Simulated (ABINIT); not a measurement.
# SnS2 (Berndtite-2T): single point with PBEsol

SnS2 (Berndtite-2T):

```xyz
3
Lattice="3.6390 0.0000 0.0000 -1.8195 3.1515 0.0000 0.0000 0.0000 5.8680" Properties=species:S:1:pos:R:3 pbc="T T T"
Sn    0.0000    0.0000    0.0000
S     1.8195    1.0505    4.4010
S     0.0000    2.1010    1.4670
```

```
Program             : ABINIT 10.8.3 (patched build)
Task                : single point
Functional          : PBEsol
Potentials or basis : PseudoDojo NC SR PBEsol v0.4.1 standard
Cutoff              : 871 eV
k mesh              : 6 × 6 × 4
Occupations         : fermi-dirac, width 0.05 eV
Spin                : no spin polarisation
```

The pressure is 0.9 GPa. The largest force is 0.134 eV/Å. The band gap on the k mesh is 1.35 eV, indirect (least direct gap 1.84 eV) and the valence electrons inside the program's atomic spheres are Sn 10.48; S 3.87.

Forces on the atoms (eV/Å):
```
Sn   0.000  0.000  0.000
S    0.000  0.000 -0.134
S    0.000  0.000  0.134
```

Levels at points of the mesh, in eV from the valence-band top:
| k point | band 9 | band 10 | band 11 | band 12 | band 13 | band 14 | band 15 | band 16 | band 17 |
| --- | --- | --- | --- | --- | --- | --- | --- | --- | --- |
| (0.00, 0.00, 0.00) | -0.67 | -0.67 | -0.40 | -0.40 | 0.00 | 1.84 | 3.51 | 5.33 | 5.33 |
| (0.50, 0.00, 0.00) | -4.49 | -2.82 | -2.63 | -1.10 | -0.32 | 1.62 | 4.34 | 5.76 | 6.03 |
| (0.00, 0.00, 0.50) | -2.00 | -0.76 | -0.76 | -0.25 | -0.25 | 3.04 | 3.59 | 5.06 | 5.06 |
| (0.50, 0.00, 0.50) | -4.96 | -2.46 | -1.86 | -0.78 | -0.68 | 1.40 | 4.56 | 5.40 | 6.23 |

Wall time 36 s on 1 thread of Intel(R) Xeon(R) 6975P-C (Granite Rapids), on a shared host, peak memory 0.1 GiB.

Caveat: spin-orbit coupling is left out, which moves the levels of the heavy elements; this functional lacks dispersion, which binds the layers, so the pressure and a relaxed spacing across them are unreliable. A k mesh can miss the band edges.
